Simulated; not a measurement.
**GaAs under changes of volume**

One of the cells (19.367 Å³/atom); the others are scaled copies at fixed shape and fractional positions:

```
As Ga
1.0
    -2.47805    2.63170    1.48483
     2.47805   -2.63170    1.48483
     2.47805    2.63170   -1.48483
As Ga
1 1
Cartesian
  0.0000 0.0000 2.8284
  0.0000 2.6317 0.3031
```

Measurements of this composition are mostly on another form, of space group No. 216.

* Program: an electronic-structure code
* Functional: r2SCAN
* Potentials or basis: all-electron LAPW, scalar-relativistic
* Cutoff: 253 eV (chosen from the basis error)
* Basis error allowed: 0.001 eV/atom
* k mesh: 10 × 10 × 10
* Occupations: fermi-dirac, width 0.05 eV
* Spin: no spin polarisation

```tsv
volume (Å³/atom)	energy over the lowest point (meV/atom)	pressure (GPa)	largest force (eV/Å)
18.205	2.17	1.8	0.038
18.592	0.00	0.1	0.044
18.979	1.57	-1.3	0.048
19.367	6.42	-2.6	0.052
19.754	?	?	?
20.141	24.68	-4.8	0.059
20.529	37.54	-5.8	0.061
```

Problem. What does the run at 19.754 Å³/atom give?

Solution. Energy over the lowest point 14.21 meV/atom; pressure -3.8 GPa; largest force 0.056 eV/Å.

Worked out: A Birch-Murnaghan fit of order 3 (a polynomial in V^(-2/3)) to the other rows has its minimum at 18.62 Å³/atom with B0 = V·E''(V) = 73 GPa and B' = 4.4 at fixed shape and positions, which overstates the stiffness. It gives 14.23 meV/atom at 19.754 Å³/atom, against the run's 14.21, and -dE/dV = -3.8 GPa, against -3.8.

Energies are extrapolated to zero smearing.

Time and hardware: 7 timed runs behind this (r2SCAN single point; inputs of 2 atoms) needed 2 to 2.1 min of wall time each (median 2.1 min), on one thread of Arm Neoverse N1. Launch command: `dft run input.yaml --threads 1 --pin off --max-ram 3072MiB --backend cpu --events-out ev --progress --plain --runs-dir out`. The hosts were shared, so the times are rough. The program was a development build.
